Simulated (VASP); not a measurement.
**CuO (Tenorite): equation of state with PBE**

CuO (Tenorite):

```
CELL_PARAMETERS angstrom
2.34465 -1.71340 0.00000
2.34465 1.71340 0.00000
-0.86055 0.00000 5.05944
ATOMIC_POSITIONS crystal
Cu 0.49680 0.00320 0.50000
Cu 0.00320 0.49680 0.00000
O 0.40560 0.57140 0.75370
O 0.57140 0.40560 0.25370
```

```json
{
  "Program": "VASP 6.6.1",
  "Task": "equation of state",
  "Functional": "PBE",
  "Potentials or basis": "VASP PAW PBE potentials, release 64 (Cu, O)",
  "Cutoff": "520 eV",
  "k mesh": "10 × 10 × 5",
  "Occupations": "fermi-dirac, width 0.05 eV",
  "Spin": "no spin polarisation"
}
```

* Equilibrium volume: 10.55 Å³/atom
* Bulk modulus at fixed shape and positions: 160 GPa
* Pressure derivative of the bulk modulus: 4.7

Energy against volume, from the lowest point:
```
volume (Å³/atom)  energy (meV/atom)
           9.553              57.20
           9.756              34.91
           9.959              18.65
          10.163               7.78
          10.366               1.72
          10.569               0.00
          10.772               2.15
```

All runs of the series together: 14 min on 1 thread of Intel(R) Xeon(R) Platinum 8488C (Sapphire Rapids) (shared host).

Caveat: the cell was scaled at fixed shape and fractional positions, which overstates the stiffness of a crystal with free parameters, most of all of layers and chains; the run has no spin polarisation.
